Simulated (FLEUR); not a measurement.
## InRh: band structure with PBEsol

InRh:

```xyz
2
Lattice="3.1960 0.0000 0.0000 0.0000 3.1960 0.0000 0.0000 0.0000 3.1960" Properties=species:S:1:pos:R:3 pbc="T T T"
In    1.5980    1.5980    1.5980
Rh    0.0000    0.0000    0.0000
```

```json
{
 "Program": "FLEUR MaX-R8.1 (later development tree)",
 "Task": "band structure",
 "Functional": "PBEsol",
 "Potentials or basis": "all-electron",
 "Basis": "FLAPW",
 "Kmax": "4.32 1/bohr",
 "k mesh": "8 × 8 × 8",
 "Occupations": "fermi-dirac, width 0.05 eV",
 "Spin": "no spin polarisation",
 "Gmax": "13.4 1/bohr",
 "Muffin-tin radii": "In 2.27, Rh 2.52 bohr",
 "lmax": "In 9, Rh 10",
 "lnonsphr": "In 9, Rh 10",
 "Local orbitals a species": "In 5, Rh 5",
 "Max iterations": "60",
 "Mixing factor": "0.05",
 "Mixer": "Anderson",
 "Mixer history": "15",
 "Density convergence": "1e-05 me/bohr^3"
}
```

```yaml
Band_gap_along_the_path: none (metal or under the smearing width)
Valence_electrons_inside_the_program's_atomic_spheres: In 18.66; Rh 15.94 (radii In 2.27, Rh 2.52 bohr)
```

Levels at the corners of the path, in eV from the Fermi level:
```tsv
point	band 17	band 18	band 19	band 20	band 21	band 22
Γ	-1.23	-1.23	-1.23	4.53	4.53	4.53
X	-2.64	-2.64	-1.35	0.03	10.11	10.75
M	-2.39	-1.80	-1.80	-0.53	2.92	3.60
Γ	-1.23	-1.23	-1.23	4.53	4.53	4.53
R	-0.47	-0.47	0.23	4.25	4.25	4.25
X	-2.64	-2.64	-1.35	0.03	10.11	10.75
M	-2.39	-1.80	-1.80	-0.53	2.92	3.60
R	-0.47	-0.47	0.23	4.25	4.25	4.25
```

Core levels (eV from the Fermi level):
```tsv
atom	levels
1 In	1s1/2 -27718.1, 2s1/2 -4145.8, 2p1/2 -3866.5, 2p3/2 -3655.8, 3s1/2 -783.1, 3p1/2 -670.4, 3p3/2 -632.3, 3d3/2 -432.8, 3d5/2 -425.0
2 Rh	1s1/2 -23009.0, 2s1/2 -3331.7, 2p1/2 -3085.0, 2p3/2 -2940.5, 3s1/2 -591.7, 3p1/2 -495.2, 3p3/2 -470.3, 3d3/2 -299.2, 3d5/2 -294.3
```

Run time: 35 s on 1 thread of Arm Neoverse V2, with other jobs on the host, peak memory 0.08 GiB.

Caveat: spin-orbit coupling is left out, which moves the levels of the heavy elements.
